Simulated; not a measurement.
**ZrMo$_{2}$: what symmetry allows forces and stress to be**

```
Zr Mo
1.0
     0.00000    3.79000    3.79000
     3.79000    0.00000    3.79000
     3.79000    3.79000    0.00000
Zr Mo
2 4
Direct
  0.50000 0.50000 0.50000
  0.75000 0.75000 0.75000
  0.14479 0.14479 0.10521
  0.62500 0.12500 0.12500
  0.12500 0.12500 0.62500
  0.12500 0.62500 0.12500
```

Theory: DFT PBE, scalar-relativistic, plane waves, PAW.

Plane waves to 420 eV, a k mesh through Γ of 8×8×8 on the computed 6-atom cell and Gaussian smearing (0.10 eV); no spin polarisation.

This distorted cell has space group Cm, with 2 operations.

Problem. Without a calculation: in which directions can each atom feel a force?

Solution. A force must be left unchanged by every operation that keeps its atom in place, so it lies in the space that those operations leave fixed. Atoms that the group maps onto each other feel forces of one size.
```csv
atom,site symmetry,operations at the site,equivalent to atom,allowed force (Cartesian)
Zr1,m,2,1,"in the plane normal to (0.71, -0.71, 0.00)"
Zr2,m,2,2,"in the plane normal to (0.71, -0.71, 0.00)"
Mo3,m,2,3,"in the plane normal to (0.71, -0.71, 0.00)"
Mo4,1,1,4,any direction
Mo5,m,2,5,"in the plane normal to (0.71, -0.71, 0.00)"
Mo6,1,1,4,any direction
```

That leaves 11 independent force components of 18, tied by 2 conditions that the forces sum to zero, so 9 remain. A relaxation in this cell that keeps the symmetry moves the atoms in these directions alone.

Problem. And the stress tensor?

Solution. It must be invariant under the point group, which leaves 4 independent components: xx = yy, yz = xz.

Problem. Do the computed values obey this?

Solution. Yes. Forces (eV/Å):
```
Zr1 -0.118 -0.118  0.318
Zr2 -0.104 -0.104  0.223
Mo3 -0.330 -0.330 -2.115
Mo4 -0.094  0.553  0.731
Mo5  0.093  0.093  0.110
Mo6  0.553 -0.094  0.731
```

Stress (GPa, compression positive, xx yy zz yz xz xy): 2.94 2.94 2.54 0.15 0.15 0.00. The program imposes the same operations on density, forces and stress, so this confirms the analysis and is no independent test of the calculation.

Timing: the PBE single point behind this (6 atoms in its input) took 1.7 min (wall time) on one thread (processor not recorded). The program was a development build.
